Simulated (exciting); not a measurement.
# TaC (Fm-3m) in exciting: further runs

Aim: see how the results for TaC move with the level of theory and the settings. Levels: PBE, LDA, acPBE. Tasks: band structure, density of states.

Everything below comes from runs of exciting sodium. Logs are shortened: lines on timing, memory, paths and dates and some standing lists are left out, and cuts for length are marked.

## 1. The structure

It takes space group Fm-3m (No. 225, cubic). The conventional cell has a = 4.446 Å, b = 4.446 Å, c = 4.446 Å, α = 90.00°, β = 90.00°, γ = 90.00°. Ta (site symmetry m-3m) has 6 C at 2.22 Å as nearest neighbours. C (site symmetry m-3m) has 6 Ta at 2.22 Å as nearest neighbours.

## 2. Band structure, PBE

Input file input.xml:

```xml
<input>
  <title>TaC</title>
  <structure speciespath="./" tshift="false">
    <crystal scale="1">
      <basevect>0.000000000000 4.200861175043 4.200861175043</basevect>
      <basevect>4.200861175043 0.000000000000 4.200861175043</basevect>
      <basevect>4.200861175043 4.200861175043 0.000000000000</basevect>
    </crystal>
    <species speciesfile="Ta.xml" rmt="2.3">
      <atom coord="0.000000000000 0.000000000000 0.000000000000"/>
    </species>
    <species speciesfile="C.xml" rmt="1.45">
      <atom coord="0.500000000000 0.500000000000 0.500000000000"/>
    </species>
  </structure>
  <groundstate do="fromscratch" ngridk="10 10 10" rgkmax="7.5" gmaxvr="14" lmaxapw="10" lmaxmat="10" lmaxvr="8" xctype="GGA_PBE" stype="Fermi Dirac" swidth="0.00183747" nempty="14" ValenceRelativity="iora*" epsengy="1e-05" epspot="1e-05" maxscl="60" outputlevel="low"/>
  <properties>
    <bandstructure>
      <plot1d>
        <path steps="80">
          <point coord="0 0 0" label="G"/>
          <point coord="0.5 0 0.5" label="X"/>
          <point coord="0.5 0.25 0.75" label="W"/>
          <point coord="0.375 0.375 0.75" label="K"/>
          <point coord="0 0 0" label="G"/>
          <point coord="0.5 0.5 0.5" label="L"/>
          <point coord="0.625 0.25 0.625" label="U"/>
          <point coord="0.5 0.25 0.75" label="W"/>
          <point coord="0.5 0.5 0.5" label="L"/>
          <point coord="0.375 0.375 0.75" label="K" breakafter="true"/>
          <point coord="0.625 0.25 0.625" label="U"/>
          <point coord="0.5 0 0.5" label="X"/>
        </path>
      </plot1d>
    </bandstructure>
    <chargedensityplot>
      <plot3d>
        <box grid="16 16 16">
          <origin coord="0 0 0"/>
          <point coord="1 0 0"/>
          <point coord="0 1 0"/>
          <point coord="0 0 1"/>
        </box>
      </plot3d>
    </chargedensityplot>
    <elfplot>
      <plot3d>
        <box grid="16 16 16">
          <origin coord="0 0 0"/>
          <point coord="1 0 0"/>
          <point coord="0 1 0"/>
          <point coord="0 0 1"/>
        </box>
      </plot3d>
    </elfplot>
    <exccplot>
      <plot3d>
        <box grid="16 16 16">
          <origin coord="0 0 0"/>
          <point coord="1 0 0"/>
          <point coord="0 1 0"/>
          <point coord="0 0 1"/>
        </box>
      </plot3d>
    </exccplot>
  </properties>
</input>
```

Potentials or basis: all-electron LAPW+lo, shipped species files, valence relativity iora*.

Started as:

```
$ OMP_NUM_THREADS=1 exciting_smp
```

INFO.OUT:

```text
================================================================================
EXCITING SODIUM started
[... 10 lines left out ...]

 Lattice vectors (cartesian) :
      0.0000000000      4.2008611750      4.2008611750
      4.2008611750      0.0000000000      4.2008611750
      4.2008611750      4.2008611750      0.0000000000

 Reciprocal lattice vectors (cartesian) :
     -0.7478449115      0.7478449115      0.7478449115
      0.7478449115     -0.7478449115      0.7478449115
      0.7478449115      0.7478449115     -0.7478449115

 Unit cell volume                           :     148.2671654567
 Brillouin zone volume                      :       1.6729949121

 Species :    1 (Ta)
     parameters loaded from                 :    Ta.xml
     name                                   :    tantalum

     atomic positions (lattice) :
       1 :   0.00000000  0.00000000  0.00000000

 Species :    2 (C)
     parameters loaded from                 :    C.xml
     name                                   :    carbon

     atomic positions (lattice) :
       1 :   0.50000000  0.50000000  0.50000000

 Total number of atoms per unit cell        :       2

 Spin treatment                             :    spin-unpolarised

 Number of Bravais lattice symmetries       :      48
 Number of crystal symmetries               :      48

 k-point grid                               :      10   10   10
 Total number of k-points                   :      47
 k-point set is reduced with crystal symmetries

 R^MT_min * |G+k|_max (rgkmax)              :       7.50000000

 G-vector grid sizes                        :      27    27    27
 Total number of G-vectors                  :    6855

 Total nuclear charge                       :     -79.00000000
 Total electronic charge                    :      79.00000000

 Number of empty states                     :      14
 Total number of valence states             :      30

 Exchange-correlation type                  :      20
     Perdew-Burke-Ernzerhof, Phys. Rev. Lett. 77, 3865 (1996)
     Generalised gradient approximation (GGA)

 Smearing scheme                            :    Fermi-Dirac
 Smearing width                             :       0.00183747

++++++++++++++++++++++++++++++++++++++++++++++++++++++++++++++++++++++++++++++++
+ Ending initialization                                                        +
++++++++++++++++++++++++++++++++++++++++++++++++++++++++++++++++++++++++++++++++

********************************************************************************
* Groundstate module started                                                   *
********************************************************************************
 Output level for this task is set to low

++++++++++++++++++++++++++++++++++++++++++++++++++++++++++++++++++++++++++++++++
[... 5 lines left out ...]
+ SCF iteration number :    1                                                  +
++++++++++++++++++++++++++++++++++++++++++++++++++++++++++++++++++++++++++++++++
 Total energy                               :    -15642.28637619
 _______________________________________________________________
 Fermi energy                               :         0.56073595
 DOS at Fermi energy (states/Ha/cell)       :        14.54881491
 Electron charge: Core leakage              :         0.00008465

++++++++++++++++++++++++++++++++++++++++++++++++++++++++++++++++++++++++++++++++
+ SCF iteration number :    2                                                  +
++++++++++++++++++++++++++++++++++++++++++++++++++++++++++++++++++++++++++++++++
 Total energy                               :    -15663.50088965
 _______________________________________________________________
 Fermi energy                               :         0.56322042
 DOS at Fermi energy (states/Ha/cell)       :        15.52100978
 Electron charge: Core leakage              :         0.00008722

 RMS change in effective potential (target) :   1.42020      ( 0.100000E-04)
 Absolute change in total energy   (target) :   21.2145      ( 0.100000E-04)
 Charge distance                   (target) :  0.154741E-01  ( 0.100000E-04)

++++++++++++++++++++++++++++++++++++++++++++++++++++++++++++++++++++++++++++++++
+ SCF iteration number :    3                                                  +
++++++++++++++++++++++++++++++++++++++++++++++++++++++++++++++++++++++++++++++++
 Total energy                               :    -15666.21587191
 _______________________________________________________________
 Fermi energy                               :         0.56543362
 DOS at Fermi energy (states/Ha/cell)       :         8.20636855
 Electron charge: Core leakage              :         0.00008755

 RMS change in effective potential (target) :  0.514687      ( 0.100000E-04)
 Absolute change in total energy   (target) :   2.71498      ( 0.100000E-04)
 Charge distance                   (target) :  0.426107E-02  ( 0.100000E-04)

++++++++++++++++++++++++++++++++++++++++++++++++++++++++++++++++++++++++++++++++
+ SCF iteration number :    4                                                  +
++++++++++++++++++++++++++++++++++++++++++++++++++++++++++++++++++++++++++++++++
 Total energy                               :    -15676.19318679
 _______________________________________________________________
 Fermi energy                               :         0.57808471
 DOS at Fermi energy (states/Ha/cell)       :         7.33559883
 Electron charge: Core leakage              :         0.00008609

 RMS change in effective potential (target) :  0.371186      ( 0.100000E-04)
 Absolute change in total energy   (target) :   9.97731      ( 0.100000E-04)
 Charge distance                   (target) :  0.175275E-02  ( 0.100000E-04)
[... 166 lines left out ...]
 RMS change in effective potential (target) :  0.471967E-07  ( 0.100000E-04)
 Absolute change in total energy   (target) :  0.380906E-04  ( 0.100000E-04)
 Charge distance                   (target) :  0.156686E-07  ( 0.100000E-04)

++++++++++++++++++++++++++++++++++++++++++++++++++++++++++++++++++++++++++++++++
+ SCF iteration number :   18                                                  +
++++++++++++++++++++++++++++++++++++++++++++++++++++++++++++++++++++++++++++++++
 Total energy                               :    -15664.26581981
 _______________________________________________________________
 Fermi energy                               :         0.57917294
 DOS at Fermi energy (states/Ha/cell)       :         7.03984777
 Electron charge: Core leakage              :         0.00008639

 RMS change in effective potential (target) :  0.505457E-07  ( 0.100000E-04)
 Absolute change in total energy   (target) :  0.885198E-05  ( 0.100000E-04)
 Charge distance                   (target) :  0.211033E-08  ( 0.100000E-04)

++++++++++++++++++++++++++++++++++++++++++++++++++++++++++++++++++++++++++++++++
+ SCF iteration number :   19                                                  +
++++++++++++++++++++++++++++++++++++++++++++++++++++++++++++++++++++++++++++++++
 Total energy                               :    -15664.26581645
 _______________________________________________________________
 Fermi energy                               :         0.57917294
 DOS at Fermi energy (states/Ha/cell)       :         7.03984762
 Electron charge: Core leakage              :         0.00008639

 RMS change in effective potential (target) :  0.231292E-07  ( 0.100000E-04)
 Absolute change in total energy   (target) :  0.336709E-05  ( 0.100000E-04)
 Charge distance                   (target) :  0.998415E-09  ( 0.100000E-04)

++++++++++++++++++++++++++++++++++++++++++++++++++++++++++++++++++++++++++++++++
| Convergency criteria checked for the last 2 iterations                       +
| Convergence targets achieved. Performing final SCF iteration                 +
++++++++++++++++++++++++++++++++++++++++++++++++++++++++++++++++++++++++++++++++
 Total energy                               :    -15664.26581653
 _______________________________________________________________
 Fermi energy                               :         0.57917294
 DOS at Fermi energy (states/Ha/cell)       :         7.03984773
 Electron charge: Core leakage              :         0.00008639

++++++++++++++++++++++++++++++++++++++++++++++++++++++++++++++++++++++++++++++++
[... 7 lines left out ...]

--------------------------------------------------------------------------------
- CAUTION! Warnings have been written in file WARNING.OUT !                    -
--------------------------------------------------------------------------------
================================================================================
| EXCITING SODIUM stopped                                                      =
================================================================================
```

It took 3.1 min on 1 thread of Arm Neoverse V2, shared host; peak memory 0.13 GiB.

Results:

| Property | Result |
| --- | --- |
| Free energy | -426246.3898 eV |
| Band gap on the k mesh | none (metal or under the smearing width) |

Levels at the corners of the path, in eV from the Fermi level:
| point | band 13 | band 14 | band 15 | band 16 | band 17 | band 18 |
| --- | --- | --- | --- | --- | --- | --- |
| Γ | -1.29 | -1.29 | -1.29 | -0.44 | -0.44 | -0.44 |
| X | -4.57 | -4.53 | -1.72 | -1.72 | 2.70 | 4.20 |
| W | -5.27 | -4.96 | -4.96 | 1.67 | 1.67 | 4.21 |
| K | -5.87 | -4.85 | -3.80 | -0.56 | 3.24 | 4.08 |
| Γ | -1.29 | -1.29 | -1.29 | -0.44 | -0.44 | -0.44 |
| L | -8.72 | -5.47 | -5.47 | 2.81 | 2.81 | 3.79 |
| U | -5.87 | -4.85 | -3.80 | -0.56 | 3.24 | 4.08 |
| W | -5.27 | -4.96 | -4.96 | 1.67 | 1.67 | 4.21 |
| L | -8.72 | -5.47 | -5.47 | 2.81 | 2.81 | 3.79 |
| K | -5.87 | -4.85 | -3.80 | -0.56 | 3.24 | 4.08 |
| U | -5.87 | -4.85 | -3.80 | -0.56 | 3.24 | 4.08 |
| X | -4.57 | -4.53 | -1.72 | -1.72 | 2.70 | 4.20 |

Caveat: the log's total energy holds no entropy term; the free energy is that total less TS from the occupations; spin-orbit coupling is left out, which moves the levels of the heavy elements.

(Part 1 of 3 ends here.)
